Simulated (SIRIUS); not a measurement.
# ZrS2 (P-3m1) in SIRIUS: convergence with k mesh, part 2 of 2

SIRIUS 7.12.0. The steps go on from the part before.

## 4. With k mesh 4 × 4 × 2

The input, sirius.json:

```json
{
  "control": {
    "processing_unit": "cpu",
    "std_evp_solver_name": "lapack",
    "gen_evp_solver_name": "lapack",
    "verbosity": 2,
    "print_forces": true,
    "ortho_rf": true,
    "use_second_variation": true,
    "rmt_max": 3.0,
    "num_bands_to_print": 24,
    "save_wf": true
  },
  "parameters": {
    "electronic_structure_method": "full_potential_lapwlo",
    "xc_functionals": ["XC_LDA_X", "XC_LDA_C_PW"],
    "core_relativity": "dirac",
    "valence_relativity": "iora",
    "num_fv_states": 30,
    "smearing": "fermi_dirac",
    "smearing_width": 0.0018374661,
    "pw_cutoff": 20,
    "gk_cutoff": 3.51,
    "lmax_apw": 10,
    "lmax_rho": 8,
    "lmax_pot": 8,
    "num_mag_dims": 0,
    "auto_rmt": 0,
    "ngridk": [4, 4, 2],
    "shiftk": [0, 0, 0],
    "num_dft_iter": 80,
    "energy_tol": 1e-07,
    "density_tol": 1e-05,
    "use_symmetry": true
  },
  "settings": {"tol_ne": 1e-10},
  "iterative_solver": {"type": "exact"},
  "mixer": {"type": "anderson", "beta": 0.5, "max_history": 8},
  "unit_cell": {
    "lattice_vectors": [[6.9757020403, 0.0, 0.0], [-3.4878510202, 6.0411351761, 0.0], [0.0, 0.0, 11.4159810467]],
    "atom_types": ["S", "Zr"],
    "atom_files": {"S": "S.json", "Zr": "Zr.json"},
    "atoms": {
      "S": [[0.3333333333, 0.6666666667, 0.23790997], [0.6666666667, 0.3333333333, 0.76209003]],
      "Zr": [[0.0, 0.0, 0.0]]
    }
  }
}
```

The input, S.json:

```json
{
  "name": "sulphur",
  "symbol": "S",
  "number": 16,
  "mass": 32.065,
  "rmin": 1e-06,
  "rmt": 2.26,
  "nrmt": 800,
  "rinf": 13.52,
  "core": "1s",
  "valence": [
    {"basis": [{"enu": -0.06, "dme": 0, "n": 0, "auto": 0}, {"enu": -0.06, "dme": 1, "n": 0, "auto": 0}]},
    {"l": 0, "n": 1, "basis": [{"enu": -0.0966, "dme": 0, "n": 0, "auto": 0}]},
    {"l": 1, "n": 2, "basis": [{"enu": 0.04, "dme": 0, "n": 0, "auto": 0}]},
    {"l": 2, "n": 3, "basis": [{"enu": 0.04, "dme": 0, "n": 0, "auto": 0}]},
    {"l": 3, "n": 4, "basis": [{"enu": 0.04, "dme": 0, "n": 0, "auto": 0}]}
  ],
  "lo": [
    {
      "l": 0,
      "basis": [{"enu": -0.0966, "dme": 0, "n": 0, "auto": 0}, {"enu": -0.0966, "dme": 1, "n": 0, "auto": 0}]
    },
    {
      "l": 0,
      "basis": [{"enu": -0.0966, "dme": 1, "n": 0, "auto": 0}, {"enu": -0.0966, "dme": 2, "n": 0, "auto": 0}]
    },
    {
      "l": 0,
      "basis": [{"enu": -7.4363, "dme": 0, "n": 2, "auto": 1}, {"enu": -7.4363, "dme": 1, "n": 2, "auto": 1}]
    },
    {
      "l": 0,
      "basis": [{"enu": -0.0966, "dme": 0, "n": 0, "auto": 0}, {"enu": 2.2528, "dme": 0, "n": 0, "auto": 0}]
    },
    {"l": 1, "basis": [{"enu": 0.04, "dme": 0, "n": 0, "auto": 0}, {"enu": 0.04, "dme": 1, "n": 0, "auto": 0}]},
    {
      "l": 1,
      "basis": [{"enu": -5.4482, "dme": 0, "n": 2, "auto": 1}, {"enu": -5.4482, "dme": 1, "n": 2, "auto": 1}]
    },
    {
      "l": 1,
      "basis": [{"enu": -5.4482, "dme": 1, "n": 2, "auto": 1}, {"enu": 0.04, "dme": 0, "n": 0, "auto": 0}]
    },
    {"l": 1, "basis": [{"enu": 0.04, "dme": 0, "n": 0, "auto": 0}, {"enu": 3.6425, "dme": 0, "n": 0, "auto": 0}]},
    {"l": 2, "basis": [{"enu": 0.04, "dme": 0, "n": 0, "auto": 0}, {"enu": 0.04, "dme": 1, "n": 0, "auto": 0}]},
    {"l": 2, "basis": [{"enu": 0.04, "dme": 1, "n": 0, "auto": 0}, {"enu": 0.04, "dme": 2, "n": 0, "auto": 0}]},
    {"l": 2, "basis": [{"enu": 0.04, "dme": 0, "n": 0, "auto": 0}, {"enu": 3.0943, "dme": 0, "n": 0, "auto": 0}]},
    {"l": 3, "basis": [{"enu": 0.04, "dme": 0, "n": 0, "auto": 0}, {"enu": 0.04, "dme": 1, "n": 0, "auto": 0}]}
  ],
  "free_atom": [... radial grid and density of the free atom, the start of the SCF ...]
}
```

The input, Zr.json:

```json
{
  "name": "zirconium",
  "symbol": "Zr",
  "number": 40,
  "mass": 91.224,
  "rmin": 1e-06,
  "rmt": 2.51,
  "nrmt": 800,
  "rinf": 17.42,
  "core": "1s2s2p3s3p3d",
  "valence": [
    {"basis": [{"enu": -0.06, "dme": 0, "n": 0, "auto": 0}, {"enu": -0.06, "dme": 1, "n": 0, "auto": 0}]},
    {"l": 0, "n": 1, "basis": [{"enu": 0.04, "dme": 0, "n": 0, "auto": 0}]},
    {"l": 1, "n": 2, "basis": [{"enu": 0.04, "dme": 0, "n": 0, "auto": 0}]},
    {"l": 2, "n": 3, "basis": [{"enu": 0.04, "dme": 0, "n": 0, "auto": 0}]},
    {"l": 3, "n": 4, "basis": [{"enu": 0.04, "dme": 0, "n": 0, "auto": 0}]}
  ],
  "lo": [
    {"l": 0, "basis": [{"enu": 0.04, "dme": 0, "n": 0, "auto": 0}, {"enu": 0.04, "dme": 1, "n": 0, "auto": 0}]},
    {
      "l": 0,
      "basis": [{"enu": -1.8212, "dme": 0, "n": 4, "auto": 1}, {"enu": -1.8212, "dme": 1, "n": 4, "auto": 1}]
    },
    {
      "l": 0,
      "basis": [{"enu": -1.8212, "dme": 1, "n": 4, "auto": 1}, {"enu": 0.04, "dme": 0, "n": 0, "auto": 0}]
    },
    {"l": 0, "basis": [{"enu": 0.04, "dme": 0, "n": 0, "auto": 0}, {"enu": 2.5796, "dme": 0, "n": 0, "auto": 0}]},
    {"l": 1, "basis": [{"enu": 0.04, "dme": 0, "n": 0, "auto": 0}, {"enu": 0.04, "dme": 1, "n": 0, "auto": 0}]},
    {
      "l": 1,
      "basis": [{"enu": -1.0159, "dme": 0, "n": 4, "auto": 1}, {"enu": -1.0159, "dme": 1, "n": 4, "auto": 1}]
    },
    {
      "l": 1,
      "basis": [{"enu": -1.0159, "dme": 1, "n": 4, "auto": 1}, {"enu": 0.04, "dme": 0, "n": 0, "auto": 0}]
    },
    {"l": 1, "basis": [{"enu": 0.04, "dme": 0, "n": 0, "auto": 0}, {"enu": 2.9606, "dme": 0, "n": 0, "auto": 0}]},
    {"l": 2, "basis": [{"enu": 0.04, "dme": 0, "n": 0, "auto": 0}, {"enu": 0.04, "dme": 1, "n": 0, "auto": 0}]},
    {"l": 2, "basis": [{"enu": 0.04, "dme": 1, "n": 0, "auto": 0}, {"enu": 0.04, "dme": 2, "n": 0, "auto": 0}]},
    {"l": 2, "basis": [{"enu": 0.04, "dme": 0, "n": 0, "auto": 0}, {"enu": 2.5162, "dme": 0, "n": 0, "auto": 0}]},
    {"l": 3, "basis": [{"enu": 0.04, "dme": 0, "n": 0, "auto": 0}, {"enu": 0.04, "dme": 1, "n": 0, "auto": 0}]},
    {"l": 3, "basis": [{"enu": 0.04, "dme": 0, "n": 0, "auto": 0}, {"enu": 2.8019, "dme": 0, "n": 0, "auto": 0}]}
  ],
  "free_atom": [... radial grid and density of the free atom, the start of the SCF ...]
}
```

The input, sirius_start.json:

```json
{
  "control": {
    "processing_unit": "cpu",
    "std_evp_solver_name": "lapack",
    "gen_evp_solver_name": "lapack",
    "verbosity": 1,
    "print_forces": false,
    "ortho_rf": true,
    "use_second_variation": true,
    "rmt_max": 3.0,
    "num_bands_to_print": 24,
    "save_wf": false
  },
  "parameters": {
    "electronic_structure_method": "full_potential_lapwlo",
    "xc_functionals": ["XC_LDA_X", "XC_LDA_C_PW"],
    "core_relativity": "dirac",
    "valence_relativity": "iora",
    "num_fv_states": 30,
    "smearing": "fermi_dirac",
    "smearing_width": 0.0055123983,
    "pw_cutoff": 20,
    "gk_cutoff": 2.8,
    "lmax_apw": 10,
    "lmax_rho": 8,
    "lmax_pot": 8,
    "num_mag_dims": 0,
    "auto_rmt": 0,
    "ngridk": [2, 2, 1],
    "shiftk": [0, 0, 0],
    "num_dft_iter": 30,
    "energy_tol": 0.01,
    "density_tol": 0.05,
    "use_symmetry": true
  },
  "settings": {"tol_ne": 1e-10},
  "iterative_solver": {"type": "exact"},
  "mixer": {"type": "anderson", "beta": 0.5, "max_history": 8},
  "unit_cell": {
    "lattice_vectors": [[6.9757020403, 0.0, 0.0], [-3.4878510202, 6.0411351761, 0.0], [0.0, 0.0, 11.4159810467]],
    "atom_types": ["S", "Zr"],
    "atom_files": {"S": "S.json", "Zr": "Zr.json"},
    "atoms": {
      "S": [[0.3333333333, 0.6666666667, 0.23790997], [0.6666666667, 0.3333333333, 0.76209003]],
      "Zr": [[0.0, 0.0, 0.0]]
    }
  }
}
```

Launch:

```sh
OMP_NUM_THREADS=1 sirius.scf --input=sirius_start.json --output=start.json
OMP_NUM_THREADS=1 sirius.scf --input=sirius.json --output=output.json --task=1
```

Results:

| Item | Value |
| --- | --- |
| Free energy | -119498.4368 eV |
| Largest force | 0.330 eV/Å |
| Band gap on the k mesh | 0.93 eV, indirect (least direct gap 1.50 eV) |
| All electrons inside the program's atomic spheres | Zr 37.65; S 14.73 (radii S 2.26, Zr 2.51 bohr) |

## 5. With k mesh 5 × 5 × 3

sirius.json: that of step 4 with these lines changed.

```diff
@@ -28,3 +28,3 @@
     "auto_rmt": 0,
-    "ngridk": [4, 4, 2],
+    "ngridk": [5, 5, 3],
     "shiftk": [0, 0, 0],
```

S.json is that of step 4.

Zr.json is that of step 4.

sirius_start.json is that of step 4.

Launch:

```sh
OMP_NUM_THREADS=1 sirius.scf --input=sirius_start.json --output=start.json
OMP_NUM_THREADS=1 sirius.scf --input=sirius.json --output=output.json --task=1
```

What came out:

```
Free energy                                       : -119498.4862 eV
Largest force                                     : 0.317 eV/Å
Band gap on the k mesh                            : 1.04 eV, indirect (least direct gap 1.52 eV)
All electrons inside the program's atomic spheres : Zr 37.65; S 14.73 (radii S 2.26, Zr 2.51 bohr)
```

## 6. With k mesh 6 × 6 × 4

sirius.json: that of step 5 with these lines changed.

```diff
@@ -28,3 +28,3 @@
     "auto_rmt": 0,
-    "ngridk": [5, 5, 3],
+    "ngridk": [6, 6, 4],
     "shiftk": [0, 0, 0],
```

S.json is that of step 5.

Zr.json is that of step 5.

sirius_start.json: that of step 5 with these lines changed.

```diff
@@ -28,3 +28,3 @@
     "auto_rmt": 0,
-    "ngridk": [2, 2, 1],
+    "ngridk": [2, 2, 2],
     "shiftk": [0, 0, 0],
```

Potentials or basis: all-electron FP-LAPW, apw+lo standard.

Launch:

```sh
OMP_NUM_THREADS=1 sirius.scf --input=sirius_start.json --output=start.json
OMP_NUM_THREADS=1 sirius.scf --input=sirius.json --output=output.json --task=1
```

Results:

- Free energy: -119498.5036 eV
- Largest force: 0.308 eV/Å
- Band gap on the k mesh: 0.95 eV, indirect (least direct gap 1.53 eV)
- All electrons inside the program's atomic spheres: Zr 37.66; S 14.73 (radii S 2.26, Zr 2.51 bohr)

## 7. With k mesh 8 × 8 × 5

sirius.json: that of step 6 with these lines changed.

```diff
@@ -28,3 +28,3 @@
     "auto_rmt": 0,
-    "ngridk": [6, 6, 4],
+    "ngridk": [8, 8, 5],
     "shiftk": [0, 0, 0],
```

S.json is that of step 6.

Zr.json is that of step 6.

sirius_start.json: that of step 6 with these lines changed.

```diff
@@ -28,3 +28,3 @@
     "auto_rmt": 0,
-    "ngridk": [2, 2, 2],
+    "ngridk": [3, 3, 2],
     "shiftk": [0, 0, 0],
```

Launch:

```sh
OMP_NUM_THREADS=1 sirius.scf --input=sirius_start.json --output=start.json
OMP_NUM_THREADS=1 sirius.scf --input=sirius.json --output=output.json --task=1
```

It converged, with:

| Quantity | Value |
| --- | --- |
| Free energy | -119498.5120 eV |
| Largest force | 0.300 eV/Å |
| Band gap on the k mesh | 0.94 eV, indirect (least direct gap 1.53 eV) |
| All electrons inside the program's atomic spheres | Zr 37.66; S 14.73 (radii S 2.26, Zr 2.51 bohr) |

## 8. With k mesh 10 × 10 × 6

sirius.json: that of step 7 with these lines changed.

```diff
@@ -28,3 +28,3 @@
     "auto_rmt": 0,
-    "ngridk": [8, 8, 5],
+    "ngridk": [10, 10, 6],
     "shiftk": [0, 0, 0],
```

S.json is that of step 7.

Zr.json is that of step 7.

sirius_start.json: that of step 7 with these lines changed.

```diff
@@ -28,3 +28,3 @@
     "auto_rmt": 0,
-    "ngridk": [3, 3, 2],
+    "ngridk": [4, 4, 2],
     "shiftk": [0, 0, 0],
```

Launch:

```sh
OMP_NUM_THREADS=1 sirius.scf --input=sirius_start.json --output=start.json
OMP_NUM_THREADS=1 sirius.scf --input=sirius.json --output=output.json --task=1
```

Results (log left out):

| Property | Result |
| --- | --- |
| Free energy | -119498.5132 eV |
| Largest force | 0.298 eV/Å |
| Band gap on the k mesh | 0.91 eV, indirect (least direct gap 1.54 eV) |
| All electrons inside the program's atomic spheres | Zr 37.66; S 14.73 (radii S 2.26, Zr 2.51 bohr) |

## 9. Summary

| k mesh | energy less the tightest run, at zero smearing (meV/atom) | largest force (eV/Å) | gap on the mesh (eV) | SCF cycles |
| --- | --- | --- | --- | --- |
| 1 × 1 × 1 | 2414.22 | 4.794 | 0.765 | 8 |
| 2 × 2 × 1 | 272.09 | 0.717 | 0.873 | 9 |
| 4 × 4 × 2 | 25.48 | 0.330 | 0.930 | 8 |
| 5 × 5 × 3 | 9.02 | 0.317 | 1.037 | 8 |
| 6 × 6 × 4 | 3.21 | 0.308 | 0.951 | 8 |
| 8 × 8 × 5 | 0.41 | 0.300 | 0.936 | 7 |
| 10 × 10 × 6 | 0.00 | 0.298 | 0.912 | 7 |

Against the tightest run, the energy stays within 1 meV/atom from 8 × 8 × 5 on; the largest force stays within 0.005 eV/Å from 8 × 8 × 5 on. Not settled before the last step: the gap on the mesh (to 0.01 eV). Meshes of other sizes hit other points, so gaps and Fermi surfaces needn't settle smoothly. The tightest run that finished is the yardstick and may itself not be fully converged.
